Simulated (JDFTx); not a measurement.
# BeCo (Pm-3m) in JDFTx: reference runs, part 2 of 2

JDFTx 1.7.0 (patched build).

## Step 3: Single point, PBE, collinear spin, ferromagnetic start (atoms moved at random, drawn with an rms of 0.05 Å)

The input, BeCo.in:

```
lattice \
    4.9246262808     0.0000000000     0.0000000000 \
    0.0000000000     4.9246262808     0.0000000000 \
    0.0000000000     0.0000000000     4.9246262808
coords-type Lattice
ion Co     0.4970770000     0.5038050000     0.5079680000 1
ion Be    -0.0096900000    -0.0003650000    -0.0111600000 1

ion-species pseudo/Co.upf
ion-species pseudo/Be.upf
elec-cutoff 48 384
elec-ex-corr gga-PBE
kpoint-folding 10 10 10
elec-smearing Fermi 0.0018374661
elec-n-bands 18
spintype z-spin
initial-magnetic-moments Co 2
elec-initial-magnetization 2 no
electronic-SCF nIterations 100 energyDiffThreshold 1e-09
electronic-minimize nIterations 30 energyDiffThreshold 1e-7
converge-empty-states yes
forces-output-coords Cartesian

dump-name run.$VAR
dump End Ecomponents EigStats BandEigs Kpoints Forces Stress ElecDensity Dtot
```

Potentials or basis: PseudoDojo-SR-PBE-0.5-standard with smoothed tails.

Launch:

```sh
$ jdftx -c 1 -i BeCo.in -o BeCo.out
```

Log:

```text
*************** JDFTx 1.7.0 (patched build) ***************

Input parsed successfully to the following command list (including defaults):
[... the input with its defaults ...]

---------- Setting up symmetries ----------

Found 48 point-group symmetries of the bravais lattice
Found 1 space-group symmetries with basis
Applied RMS atom displacement 0 bohrs to make symmetries exact.

---------- Initializing the Grid ----------
R =
[      4.92463            0            0  ]
[            0      4.92463            0  ]
[            0            0      4.92463  ]
unit cell volume = 119.432
G =
[    1.27587          0          0  ]
[          0    1.27587          0  ]
[          0          0    1.27587  ]
Minimum fftbox size, Smin = [  44  44  44  ]
Chosen fftbox size, S = [  48  48  48  ]

---------- Initializing tighter grid for wavefunction operations ----------
R =
[      4.92463            0            0  ]
[            0      4.92463            0  ]
[            0            0      4.92463  ]
unit cell volume = 119.432
G =
[    1.27587          0          0  ]
[          0    1.27587          0  ]
[          0          0    1.27587  ]
Minimum fftbox size, Smin = [  32  32  32  ]
Chosen fftbox size, S = [  32  32  32  ]

---------- Exchange Correlation functional ----------
Initalized PBE GGA exchange.
Initalized PBE GGA correlation.

---------- Setting up pseudopotentials ----------
Width of ionic core gaussian charges (only for fluid interactions / plotting) set to 0

Reading pseudopotential file 'pseudo/Co.upf':
  'Co' pseudopotential, 'PBE' functional
  Generated using ONCVPSP code by D. R. Hamann
  17 valence electrons, 4 orbitals, 6 projectors, 1001 radial grid points, with lMax = 2
    3S    l: 0   occupation:  2.0   eigenvalue: -3.763303
    3P    l: 1   occupation:  6.0   eigenvalue: -2.412101
    3D    l: 2   occupation:  7.0   eigenvalue: -0.301498
    4S    l: 0   occupation:  2.0   eigenvalue: -0.201022
  Core radius for overlap checks: 1.60 bohrs.

Reading pseudopotential file 'pseudo/Be.upf':
  'Be' pseudopotential, 'PBE' functional
  Generated using ONCVPSP code by D. R. Hamann
  4 valence electrons, 2 orbitals, 4 projectors, 1001 radial grid points, with lMax = 1
    1S    l: 0   occupation:  2.0   eigenvalue: -3.903257
    2S    l: 0   occupation:  2.0   eigenvalue: -0.206153
  Core radius for overlap checks: 1.30 bohrs.

Initialized 2 species with 2 total atoms.

Folded 1 k-points by 10x10x10 to 1000 k-points.

---------- Setting up k-points, bands, fillings ----------
Adding inversion symmetry to k-mesh for non-inversion-symmetric unit cell.
Reduced to 504 k-points under symmetry.
Computing the number of bands and number of electrons
Calculating initial fillings.
nElectrons:  21.000000   nBands: 18   nStates: 1008

----- Setting up reduced wavefunction bases (one per k-point) -----
average nbasis = 1897.097 , ideal nbasis = 1897.037

---------- Setting up ewald sum ----------
Optimum gaussian width for ewald sums = 1.750297 bohr.
Real space sum over 1331 unit cells with max indices [  5  5  5  ]
Reciprocal space sum over 2197 terms with max indices [  6  6  6  ]

---------- Allocating electronic variables ----------
Initializing wave functions:  linear combination of atomic orbitals
Note: number of bands (18) exceeds available atomic orbitals (12)
Co (M=2) pseudo-atom majority spin occupations:   s ( 1 0.5 )  p ( 3 )  d ( 5 )
Co (M=2) pseudo-atom minority spin occupations:   s ( 1 0 )  p ( 3 )  d ( 3.5 )
Be pseudo-atom occupations:   s ( 2 2 )
	FillingsUpdate:  mu: +1.302055517  nElectrons: 21.000000  magneticMoment: [ Abs: 0.08291  Tot: +0.08284 ]
LCAOMinimize: Iter:   0  F: -152.8745172683832720  |grad|_K:  2.619e-03  alpha:  1.000e+00
	FillingsUpdate:  mu: +1.291769329  nElectrons: 21.000000  magneticMoment: [ Abs: 0.07732  Tot: +0.07732 ]
LCAOMinimize: Iter:   1  F: -153.1450882482282054  |grad|_K:  2.780e-03  alpha:  1.071e-01  linmin: -1.471e-01  cgtest:  8.280e-01
LCAOMinimize: 	Wrong curvature in test step, increasing alphaT to 3.211785e-01.
[... 29 lines of inner loops ...]
LCAOMinimize: Iter:  12  F: -156.3819613277248379  |grad|_K:  3.237e-07  alpha:  6.698e-01  linmin:  1.680e-04  cgtest:  4.232e-03
	FillingsUpdate:  mu: +0.586398319  nElectrons: 21.000000  magneticMoment: [ Abs: 0.54996  Tot: +0.49223 ]
LCAOMinimize: Iter:  13  F: -156.3819613426227306  |grad|_K:  1.407e-07  alpha:  8.709e-01  linmin:  3.645e-06  cgtest:  1.226e-04
LCAOMinimize: Converged (|Delta F|<1.000000e-06 for 2 iters).

-------- Electronic minimization -----------
Will mix electronic density at each iteration.
	FillingsUpdate:  mu: +0.586398319  nElectrons: 21.000000  magneticMoment: [ Abs: 0.54996  Tot: +0.49223 ]
	FillingsUpdate:  mu: +0.581611885  nElectrons: 21.000000  magneticMoment: [ Abs: 0.54996  Tot: +0.49223 ]
SCF: Cycle:  0   F: -156.419581076889671   dF: -3.762e-02   |Residual|: 1.671e-01   |deigs|: 2.858e-01
	FillingsUpdate:  mu: +0.518488011  nElectrons: 21.000000  magneticMoment: [ Abs: 0.58478  Tot: +0.50768 ]
SCF: Cycle:  1   F: -156.400378243024818   dF: +1.920e-02   |Residual|: 2.264e-01   |deigs|: 5.502e-02
	FillingsUpdate:  mu: +0.551848879  nElectrons: 21.000000  magneticMoment: [ Abs: 0.55551  Tot: +0.46678 ]
SCF: Cycle:  2   F: -156.465240447412441   dF: -6.486e-02   |Residual|: 2.540e-02   |deigs|: 2.929e-02
	FillingsUpdate:  mu: +0.553146888  nElectrons: 21.000000  magneticMoment: [ Abs: 0.55897  Tot: +0.48532 ]
SCF: Cycle:  3   F: -156.465404731377248   dF: -1.643e-04   |Residual|: 6.906e-03   |deigs|: 5.365e-03
	FillingsUpdate:  mu: +0.553280346  nElectrons: 21.000000  magneticMoment: [ Abs: 0.56291  Tot: +0.48546 ]
SCF: Cycle:  4   F: -156.465416350214127   dF: -1.162e-05   |Residual|: 3.020e-03   |deigs|: 1.041e-03
	FillingsUpdate:  mu: +0.553349347  nElectrons: 21.000000  magneticMoment: [ Abs: 0.56239  Tot: +0.48139 ]
SCF: Cycle:  5   F: -156.465417370968879   dF: -1.021e-06   |Residual|: 1.565e-03   |deigs|: 1.369e-04
	FillingsUpdate:  mu: +0.553237362  nElectrons: 21.000000  magneticMoment: [ Abs: 0.56182  Tot: +0.48129 ]
SCF: Cycle:  6   F: -156.465419038921141   dF: -1.668e-06   |Residual|: 5.847e-04   |deigs|: 1.692e-04
	FillingsUpdate:  mu: +0.553191881  nElectrons: 21.000000  magneticMoment: [ Abs: 0.56160  Tot: +0.48162 ]
SCF: Cycle:  7   F: -156.465419314189603   dF: -2.753e-07   |Residual|: 3.057e-04   |deigs|: 8.159e-05
	FillingsUpdate:  mu: +0.553143000  nElectrons: 21.000000  magneticMoment: [ Abs: 0.56123  Tot: +0.48167 ]
SCF: Cycle:  8   F: -156.465419381931156   dF: -6.774e-08   |Residual|: 1.073e-04   |deigs|: 7.661e-05
	FillingsUpdate:  mu: +0.553151856  nElectrons: 21.000000  magneticMoment: [ Abs: 0.56117  Tot: +0.48158 ]
SCF: Cycle:  9   F: -156.465419396333857   dF: -1.440e-08   |Residual|: 2.441e-05   |deigs|: 5.035e-05
	FillingsUpdate:  mu: +0.553151795  nElectrons: 21.000000  magneticMoment: [ Abs: 0.56113  Tot: +0.48151 ]
SCF: Cycle: 10   F: -156.465419398051836   dF: -1.718e-09   |Residual|: 1.448e-05   |deigs|: 2.802e-05
	FillingsUpdate:  mu: +0.553152421  nElectrons: 21.000000  magneticMoment: [ Abs: 0.56109  Tot: +0.48146 ]
SCF: Cycle: 11   F: -156.465419398562432   dF: -5.106e-10   |Residual|: 4.392e-06   |deigs|: 2.053e-05
	FillingsUpdate:  mu: +0.553152065  nElectrons: 21.000000  magneticMoment: [ Abs: 0.56106  Tot: +0.48145 ]
SCF: Cycle: 12   F: -156.465419398619758   dF: -5.733e-11   |Residual|: 1.939e-06   |deigs|: 1.560e-05
SCF: Converged (|Delta E|<1.000000e-09 for 2 iters).

Setting wave functions to eigenvectors of Hamiltonian
Converging empty states (this may take a while): |deigs|: 1.630e-04

# Stress tensor in Cartesian coordinates [Eh/a0^3]:
[  6.62699e-05 -1.02037e-06  -4.8653e-06  ]
[ -1.02037e-06  6.55772e-05 -2.91745e-06  ]
[  -4.8653e-06 -2.91745e-06  7.34011e-05  ]

# Ionic positions in lattice coordinates:
ion Co   0.497077000000000   0.503805000000000   0.507968000000000 1
ion Be  -0.009690000000000  -0.000365000000000  -0.011160000000000 1

# Forces in Cartesian coordinates:
force Co  -0.002616155465581  -0.001597912561426  -0.007333636988267 1
force Be   0.002610669666904   0.001609710451121   0.007333539902565 1

# Energy components:
   Eewald =      -98.9229242200664203
       EH =       45.4783837482782189
     Eloc =     -131.8828317187376342
      Enl =      -27.6908819777981456
      Exc =      -30.5022825289887223
 Exc_core =       10.5472809427947496
       KE =       76.5083679299055177
-------------------------------------
     Etot =     -156.4648878246124468
       TS =        0.0005315740073239
-------------------------------------
        F =     -156.4654193986197583

IonicMinimize: Iter:   0  F: -156.465419398619758  |grad|_K:  4.589e-03
IonicMinimize: None of the convergence criteria satisfied after 0 iterations.

#--- Lowdin population analysis ---
# oxidation-state Co -0.194
# magnetic-moments Co +0.514
# oxidation-state Be +0.943
# magnetic-moments Be -0.006

Dumping 'run.eigStats' ...
	eMin: -3.076167 at state 504 ( [ +0.000000 +0.000000 +0.000000 ] spin -1 )
	HOMO: +0.553091 at state 631 ( [ +0.100000 -0.300000 +0.500000 ] spin -1 )
	mu  : +0.553153
	LUMO: +0.553378 at state 575 ( [ +0.100000 +0.100000 -0.100000 ] spin -1 )
	eMax: +1.626482 at state 504 ( [ +0.000000 +0.000000 +0.000000 ] spin -1 )
	HOMO-LUMO gap: +0.000288
	Optical gap  : +0.004029 at state 557 ( [ +0.100000 +0.000000 +0.100000 ] spin -1 )
Done!
```

Results:

```
Free energy            : -4257.6410 eV
Pressure               : -2.0 GPa
Largest force          : 0.409 eV/Å
Band gap on the k mesh : none (metal or under the smearing width)
Net moment             : 0.48 μB per cell
Absolute moment        : 0.56 μB per cell
Site moments           : Co +0.51; Be -0.01 μB
```

Forces in eV/Å, atoms in the order of the input:
```
Co  -0.135 -0.082 -0.377
Be   0.134  0.083  0.377
```

Stress tensor (GPa, compression positive):
```
-1.95  0.03  0.14
 0.03 -1.93  0.09
 0.14  0.09 -2.16
```

Levels at points of the mesh, in eV from the Fermi level:
Spin up:
| k point | band 9 | band 10 | band 11 | band 12 | band 13 | band 14 |
| --- | --- | --- | --- | --- | --- | --- |
| (0.00, 0.00, 0.00) | -0.36 | -0.36 | -0.36 | 7.62 | 7.62 | 7.64 |
| (0.00, 0.00, 0.50) | -1.52 | -1.52 | -0.26 | 1.12 | 12.33 | 12.33 |
| (0.00, 0.50, 0.00) | -1.52 | -1.52 | -0.26 | 1.11 | 12.30 | 12.35 |
| (0.00, 0.50, 0.50) | -1.32 | -1.08 | -1.07 | 0.33 | 6.20 | 6.90 |
| (0.50, 0.00, 0.00) | -1.52 | -1.51 | -0.26 | 1.11 | 12.30 | 12.35 |
| (0.50, 0.00, 0.50) | -1.32 | -1.08 | -1.08 | 0.33 | 6.20 | 6.90 |
| (0.50, 0.50, 0.00) | -1.37 | -1.04 | -1.04 | 0.33 | 6.20 | 6.91 |
| (0.50, 0.50, 0.50) | 0.37 | 0.37 | 6.45 | 6.48 | 6.58 | 7.07 |
Spin down:
```csv
k point,band 7,band 8,band 9,band 10,band 11,band 12,band 13,band 14
"(0.00, 0.00, 0.00)",-2.50,-2.50,0.24,0.24,0.24,7.58,7.59,7.61
"(0.00, 0.00, 0.50)",-4.22,-1.99,-1.00,-1.00,0.34,1.56,12.35,12.36
"(0.00, 0.50, 0.00)",-4.22,-1.99,-1.00,-1.00,0.35,1.55,12.32,12.37
"(0.00, 0.50, 0.50)",-2.16,-1.37,-1.34,-0.52,-0.51,0.84,6.41,7.16
"(0.50, 0.00, 0.00)",-4.22,-1.99,-1.00,-1.00,0.35,1.55,12.32,12.37
"(0.50, 0.00, 0.50)",-2.16,-1.37,-1.34,-0.52,-0.51,0.84,6.41,7.16
"(0.50, 0.50, 0.00)",-2.14,-1.38,-1.38,-0.50,-0.50,0.84,6.42,7.16
"(0.50, 0.50, 0.50)",-3.70,-3.70,0.88,0.88,6.52,6.54,6.62,7.30
```

## Step 4: Single point, PBE, collinear spin, ferromagnetic start

Changes to BeCo.in since step 3:

```diff
@@ -5,4 +5,4 @@
 coords-type Lattice
-ion Co     0.4970770000     0.5038050000     0.5079680000 1
-ion Be    -0.0096900000    -0.0003650000    -0.0111600000 1
+ion Co     0.5000000000     0.5000000000     0.5000000000 1
+ion Be     0.0000000000     0.0000000000     0.0000000000 1
```

Potentials or basis: PseudoDojo-SR-PBE-0.5-standard.

Launch:

```sh
$ jdftx -c 1 -i BeCo.in -o BeCo.out
```

The run converged. Its results:

```yaml
Free_energy: -4257.6456 eV
Pressure: -2.2 GPa
Band_gap_on_the_k_mesh: none (metal or under the smearing width)
Net_moment: 0.48 μB per cell
Absolute_moment: 0.56 μB per cell
Site_moments: Co +0.52; Be -0.01 μB
```

Levels at points of the mesh, in eV from the Fermi level:
Spin up:
| k point | band 9 | band 10 | band 11 | band 12 | band 13 | band 14 |
| --- | --- | --- | --- | --- | --- | --- |
| (0.00, 0.00, 0.00) | -0.36 | -0.36 | -0.36 | 7.61 | 7.61 | 7.61 |
| (0.00, 0.00, 0.50) | -1.52 | -1.52 | -0.26 | 1.11 | 12.34 | 12.34 |
| (0.00, 0.50, 0.50) | -1.34 | -1.08 | -1.08 | 0.33 | 6.20 | 6.91 |
| (0.50, 0.50, 0.50) | 0.37 | 0.37 | 6.58 | 6.58 | 6.58 | 7.09 |
Spin down:
| k point | band 7 | band 8 | band 9 | band 10 | band 11 | band 12 | band 13 | band 14 |
| --- | --- | --- | --- | --- | --- | --- | --- | --- |
| (0.00, 0.00, 0.00) | -2.49 | -2.49 | 0.24 | 0.24 | 0.24 | 7.58 | 7.58 | 7.58 |
| (0.00, 0.00, 0.50) | -4.22 | -1.99 | -1.00 | -1.00 | 0.35 | 1.55 | 12.37 | 12.37 |
| (0.00, 0.50, 0.50) | -2.14 | -1.37 | -1.37 | -0.51 | -0.51 | 0.84 | 6.42 | 7.16 |
| (0.50, 0.50, 0.50) | -3.71 | -3.71 | 0.88 | 0.88 | 6.62 | 6.62 | 6.62 | 7.33 |

## Step 5: Single point, PBE, collinear spin, ferromagnetic start (atoms moved at random, drawn with an rms of 0.05 Å)

Changes to BeCo.in since step 4:

```diff
@@ -5,4 +5,4 @@
 coords-type Lattice
-ion Co     0.5000000000     0.5000000000     0.5000000000 1
-ion Be     0.0000000000     0.0000000000     0.0000000000 1
+ion Co     0.4970770000     0.5038050000     0.5079680000 1
+ion Be    -0.0096900000    -0.0003650000    -0.0111600000 1
```

Launch:

```sh
$ jdftx -c 1 -i BeCo.in -o BeCo.out
```

The run converged. Its results:

```
Free energy            : -4257.6345 eV
Pressure               : -2.0 GPa
Largest force          : 0.409 eV/Å
Band gap on the k mesh : none (metal or under the smearing width)
Net moment             : 0.48 μB per cell
Absolute moment        : 0.56 μB per cell
Site moments           : Co +0.51; Be -0.01 μB
```

Forces on the atoms (eV/Å):
```
Co  -0.135 -0.082 -0.377
Be   0.134  0.083  0.377
```

Stress tensor (GPa, compression positive):
```
-1.91  0.03  0.14
 0.03 -1.89  0.09
 0.14  0.09 -2.12
```

Levels at points of the mesh, in eV from the Fermi level:
Spin up:
| k point | band 9 | band 10 | band 11 | band 12 | band 13 | band 14 |
| --- | --- | --- | --- | --- | --- | --- |
| (0.00, 0.00, 0.00) | -0.36 | -0.36 | -0.36 | 7.62 | 7.62 | 7.64 |
| (0.00, 0.00, 0.50) | -1.52 | -1.52 | -0.26 | 1.12 | 12.33 | 12.33 |
| (0.00, 0.50, 0.00) | -1.52 | -1.52 | -0.26 | 1.11 | 12.30 | 12.35 |
| (0.00, 0.50, 0.50) | -1.32 | -1.08 | -1.07 | 0.33 | 6.20 | 6.90 |
| (0.50, 0.00, 0.00) | -1.52 | -1.51 | -0.26 | 1.11 | 12.30 | 12.35 |
| (0.50, 0.00, 0.50) | -1.32 | -1.08 | -1.08 | 0.33 | 6.20 | 6.90 |
| (0.50, 0.50, 0.00) | -1.37 | -1.04 | -1.04 | 0.33 | 6.20 | 6.91 |
| (0.50, 0.50, 0.50) | 0.37 | 0.37 | 6.45 | 6.48 | 6.58 | 7.07 |
Spin down:
```
           k point  band 7  band 8  band 9  band 10  band 11  band 12  band 13  band 14
(0.00, 0.00, 0.00)   -2.50   -2.50    0.24     0.24     0.24     7.58     7.59     7.61
(0.00, 0.00, 0.50)   -4.22   -1.99   -1.00    -1.00     0.34     1.56    12.35    12.36
(0.00, 0.50, 0.00)   -4.22   -1.99   -1.00    -1.00     0.35     1.55    12.32    12.37
(0.00, 0.50, 0.50)   -2.16   -1.37   -1.34    -0.52    -0.51     0.84     6.41     7.16
(0.50, 0.00, 0.00)   -4.22   -1.99   -1.00    -1.00     0.35     1.55    12.32    12.37
(0.50, 0.00, 0.50)   -2.16   -1.37   -1.34    -0.52    -0.51     0.84     6.41     7.16
(0.50, 0.50, 0.00)   -2.14   -1.38   -1.38    -0.50    -0.50     0.84     6.42     7.16
(0.50, 0.50, 0.50)   -3.70   -3.70    0.88     0.88     6.52     6.54     6.62     7.30
```

## Step 6: Overview

| potentials or basis | cell | local potential set to -Z/r beyond | gap on the mesh (eV) | pressure (GPa) | moment (μB) | largest force (eV/Å) |
| --- | --- | --- | --- | --- | --- | --- |
| PseudoDojo-SR-PBE-0.5-standard with smoothed tails | as given | 6 bohr | none | -2.2 | 0.48 | - |
| PseudoDojo-SR-PBE-0.5-standard with smoothed tails | atoms moved at random, drawn with an rms of 0.05 Å | 6 bohr | none | -2.0 | 0.48 | 0.41 |
| PseudoDojo-SR-PBE-0.5-standard | as given | - | none | -2.2 | 0.48 | - |
| PseudoDojo-SR-PBE-0.5-standard | atoms moved at random, drawn with an rms of 0.05 Å | - | none | -2.0 | 0.48 | 0.41 |

Alike in all rows: task single point; level PBE; spin collinear, ferromagnetic start; k mesh 10 × 10 × 10; cutoff (eV) 1306; smearing fermi-dirac 0.05 eV.

Absolute energies hang on the potentials; compare differences alone.
